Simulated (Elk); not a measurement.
**NiS: Fourier components of the all-electron density**

```
CELL_PARAMETERS angstrom
3.43867 0.00000 0.00000
-1.71934 2.97798 0.00000
0.00000 0.00000 5.18159
ATOMIC_POSITIONS crystal
Ni 0.00000 0.00000 0.50000
Ni 0.00000 0.00000 0.00000
S 0.33333 0.66667 0.75000
S 0.66667 0.33333 0.25000
```

Atom numbers follow the list: Ni1, Ni2, S3, S4.

The cell is the one relaxed in the Materials Project (mp-594), not relaxed further here; entries there can be hypothetical.

Spin polarisation is left out, and whether a magnetic state lies lower isn't shown here.

Level of theory: DFT, PBE, all-electron APW+lo, Dirac cores, scalar-relativistic bands in Elk 11.2.3 with local patches.

Numerical set-up: a Γ-centred 11×11×7 k mesh, Fermi–Dirac smearing of 0.0272 eV, R·Kmax = 8 on the mean sphere radius, lmax = 10, no spin polarisation; Elk's stock basis has no local orbital for empty d or f shells, so empty levels can lie too high; no run of a second program bears this one out, and levels, gaps and moments can depend on Elk's basis and start.

|F| is in electrons for the cell listed above (4 atoms), for atoms at rest (no thermal factor, no anomalous dispersion); h k l refer to that cell's reciprocal vectors, one member of each set of equal d and |F|.

Which of the first 30 sets of reflections (by falling d) are absent or weaker than 0.005 e?

0 0 1, 0 0 3, 2 -1 -1, 2 -1 -3, 0 0 5, 2 -1 5.

List the first reflections with d and |F|.


| h k l | count | d (Å) | sin θ/λ (1/Å) | F modulus (e) |
| --- | --- | --- | --- | --- |
| 0 0 1 | 2 | 5.1816 | 0.096 | 0.00 |
| 1 0 0 | 6 | 2.9780 | 0.168 | 34.84 |
| 0 0 2 | 2 | 2.5908 | 0.193 | 22.27 |
| 1 0 -1 | 12 | 2.5819 | 0.194 | 19.69 |
| 1 -1 -2 | 12 | 1.9546 | 0.256 | 50.05 |
| 0 0 3 | 2 | 1.7272 | 0.289 | 0.00 |
| 1 -2 0 | 6 | 1.7193 | 0.291 | 56.15 |
| 2 -1 -1 | 12 | 1.6318 | 0.306 | 0.00 |
| 1 -1 -3 | 12 | 1.4941 | 0.335 | 14.77 |
| 0 2 0 | 6 | 1.4890 | 0.336 | 26.26 |
| 2 -1 -2 | 12 | 1.4326 | 0.349 | 17.38 |
| 2 0 -1 | 12 | 1.4311 | 0.349 | 14.38 |
| 0 0 4 | 2 | 1.2954 | 0.386 | 47.81 |
| 0 2 2 | 12 | 1.2910 | 0.387 | 39.85 |
| 2 -1 -3 | 12 | 1.2185 | 0.410 | 0.00 |
| 0 1 -4 | 12 | 1.1879 | 0.421 | 22.31 |
| 2 0 -3 | 12 | 1.1278 | 0.443 | 12.87 |
| 2 1 0 | 12 | 1.1256 | 0.444 | 21.28 |
| 3 -1 1 | 24 | 1.0999 | 0.455 | 12.76 |
| 0 0 5 | 2 | 1.0363 | 0.482 | 0.00 |
| 1 -2 4 | 12 | 1.0346 | 0.483 | 40.97 |
| 2 -3 2 | 24 | 1.0324 | 0.484 | 33.74 |
| 0 3 0 | 6 | 0.9927 | 0.504 | 39.71 |
| 0 1 -5 | 12 | 0.9787 | 0.511 | 11.97 |
| 0 2 -4 | 12 | 0.9773 | 0.512 | 18.42 |
| 3 0 -1 | 12 | 0.9749 | 0.513 | 0.12 |
| 3 -2 -3 | 24 | 0.9430 | 0.530 | 11.81 |
| 0 3 2 | 12 | 0.9269 | 0.539 | 10.75 |
| 2 -1 5 | 12 | 0.8876 | 0.563 | 0.00 |
| 0 0 6 | 2 | 0.8636 | 0.579 | 9.90 |

What is F(000)?

The number of electrons in the cell, 88.

Cost: the Elk run behind this (4 atoms in its input) took 2.8 min of wall time on one thread (processor not recorded).
